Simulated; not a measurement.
The system is Ta.

```
Ta
1.0
     2.90037    0.00000    0.00000
    -1.45019    2.51180    0.00000
     0.00000    0.00000    5.16627
Ta
2
Direct
  0.33333 0.66667 0.25000
  0.66667 0.33333 0.75000
```

This isn't the form of Ta at room conditions, which is bcc.

Base run:

| Property | Result |
| --- | --- |
| Program | unnamed code |
| Functional | r2SCAN |
| Potentials or basis | all-electron LAPW, scalar-relativistic |
| Cutoff | 252 eV |
| Density cutoff | 1009 eV |
| Basis error allowed | 0.001 eV/atom |
| k mesh | 11 × 11 × 5 |
| Occupations | fermi-dirac, width 0.05 eV |
| Spin | no spin polarisation |

Its results: pressure -3.6 GPa.

Q: After a change of settings the same cell gave: pressure -12.0 GPa. Which change was it?
A. functional from r2SCAN to PBEsol; potentials or basis from all-electron LAPW, scalar-relativistic to all-electron LAPW, non-relativistic
B. functional from r2SCAN to LDA; occupations from fermi-dirac, width 0.05 eV to gaussian, width 0.1 eV
C. functional from r2SCAN to PBEsol; potentials or basis from all-electron LAPW, scalar-relativistic to all-electron PAW datasets made for the crystal
D. functional from r2SCAN to PBEsol

A: B.

Not every run made on this cell is shown here.

Wall times with 2 atoms in the input: PBEsol single point, 24 s; LDA band structure, 25 s; LDA single point, 28 s; r2SCAN band structure, 28 s; PBEsol band structure (3 runs), 29 to 34 s each. They ran on one thread of Arm Neoverse V1 or Intel Xeon at 2.7 GHz. This isn't a like-for-like benchmark. The hosts were shared, and the program was a development build.
